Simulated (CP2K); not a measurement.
The system is GaN.

```
CELL_PARAMETERS angstrom
3.01968 0.00000 0.00000
1.50984 2.61512 0.00000
1.50984 0.87171 2.46556
ATOMIC_POSITIONS crystal
Ga 0.00000 0.00000 0.00000
N 0.50000 0.50000 0.50000
```

Measurements of this composition are mostly on another form, of space group No. 186.

Program: CP2K 2026.2. Alike in all runs: task single point; no spin polarisation; cell as given; k mesh 11 × 11 × 11.

Question: Order these runs on this cell by their pressure, lowest first.
A. level PBE; potentials or basis POTENTIAL_UZH Ga GTH-PBE-q13, N GTH-PBE-q5; TZVP-MOLOPT-PBE-GTH basis; smearing gaussian 0.05 eV
B. level PBEsol; potentials or basis POTENTIAL_UZH Ga GTH-PBE-q13, N GTH-PBE-q5; TZVP-MOLOPT-PBE-GTH basis; smearing gaussian 0.1 eV
C. level LDA; potentials or basis GTH_POTENTIALS Ga GTH-PADE-q13, N GTH-PADE-q5; TZVP-MOLOPT-PBE-GTH basis; smearing gaussian 0.1 eV

Answer: C (-10.5 GPa), B (-4.0 GPa), A (2.3 GPa).

Caveats: the basis of atomic orbitals isn't converged, which shifts pressures, moduli and gaps; the run breaks the cell's symmetry a little (some runs); the potentials were made for another functional, which shifts forces and pressure (some runs).

Wall times with 2 atoms in the input: PBEsol single point, 1.9 min; LDA single point, 2 min; PBE single point, 2.3 min. They ran on one thread of Arm Neoverse V2. Launch command: `OMP_NUM_THREADS=1 cp2k.psmp -i gan_scf.inp -o gan_scf.out`. This isn't a like-for-like benchmark. The hosts were shared, so the times are rough.
